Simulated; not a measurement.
InSb: frozen-core PAW against all-electron methods

```
In Sb
1.0
     5.35700    0.08035    0.08035
     0.08568    5.71200    0.08568
     0.04594    0.04594    3.06300
In Sb
2 2
Direct
  0.00000 0.00000 0.00000
  0.50000 0.50000 0.00000
  0.50000 0.00000 0.83500
  0.00000 0.50000 0.16500
```

Atom numbers follow the list: In1, In2, Sb3, Sb4.

The cell comes from COD entry 1525500, which wasn't checked; take it as a given geometry. The listed cell was then made from it by scaling, straining or moving an atom.

No spin–orbit coupling, which matters for the heavy atoms here.

Levels of theory: DFT, LDA, PAW with the program's default frozen-core files, scalar-relativistic; DFT, LDA, all-electron PAW with datasets made for the crystal, scalar-relativistic; DFT, LDA, all-electron LAPW, scalar-relativistic.

For PAW: a Γ-centred 6×6×11 k mesh, Fermi–Dirac smearing of 0.08 eV, cutoff 420 eV, no spin polarisation; the PAW files were made with PBE, and the program remakes their frozen cores for this functional. The crystal-made all-electron datasets (AE datasets) take a cutoff of 260 eV at this cell. LAPW targets a basis error of 1 meV/atom. The runs share mesh, smearing and spin set-up. Plane-wave (PAW) pressures include the program's estimate of the Pulay term.

Stress and pressure are positive in compression.

The change that made this cell: equal xy, yz and zx engineering shear strains of +3 %.

No spin–orbit coupling: at heavy atoms the gradients can be off by tens of per cent for that reason.

In a metal, gradients converge slowly with the k mesh: the values move by tens of per cent from one mesh to another, at times in sign, so only the comparison on one mesh counts.

```json
{"quantity": "pressure (GPa)", "PAW": "11.59", "AE datasets": "11.62", "LAPW": "11.62"}
{"quantity": "stress xx (GPa)", "PAW": "22.70", "AE datasets": "22.73", "LAPW": "22.72"}
{"quantity": "stress yy (GPa)", "PAW": "8.53", "AE datasets": "8.57", "LAPW": "8.57"}
{"quantity": "stress zz (GPa)", "PAW": "3.54", "AE datasets": "3.57", "LAPW": "3.58"}
{"quantity": "stress yz (GPa)", "PAW": "-0.32", "AE datasets": "-0.32", "LAPW": "-0.32"}
{"quantity": "stress xz (GPa)", "PAW": "-0.45", "AE datasets": "-0.45", "LAPW": "-0.45"}
{"quantity": "stress xy (GPa)", "PAW": "-0.90", "AE datasets": "-0.90", "LAPW": "-0.90"}
{"quantity": "force on In1, z (eV/Å)", "PAW": "0.245", "AE datasets": "0.245", "LAPW": "0.245"}
{"quantity": "force on Sb3, z (eV/Å)", "PAW": "-0.597", "AE datasets": "-0.598", "LAPW": "-0.598"}
{"quantity": "field gradient Vzz at Sb3 (10²¹ V/m²)", "PAW": "?", "AE datasets": "?", "LAPW": "–"}
```

Q: What belongs in the row "field gradient Vzz at Sb3 (10²¹ V/m²)", column "AE datasets"?

A: 15.22.

Q: What belongs in the row "field gradient Vzz at Sb3 (10²¹ V/m²)", column "PAW"?

A: 15.12.

Time and hardware: 3 timed runs behind this (inputs of 4 atoms) took 39 s to 4.7 min of wall time each, on one thread of Arm Neoverse V1. Launch command: `dft run input.yaml --threads 1 --pin off --max-ram 6144MiB --backend cpu --events-out ev --progress --plain --runs-dir out`. The hosts were shared with other jobs. The program was a development build.
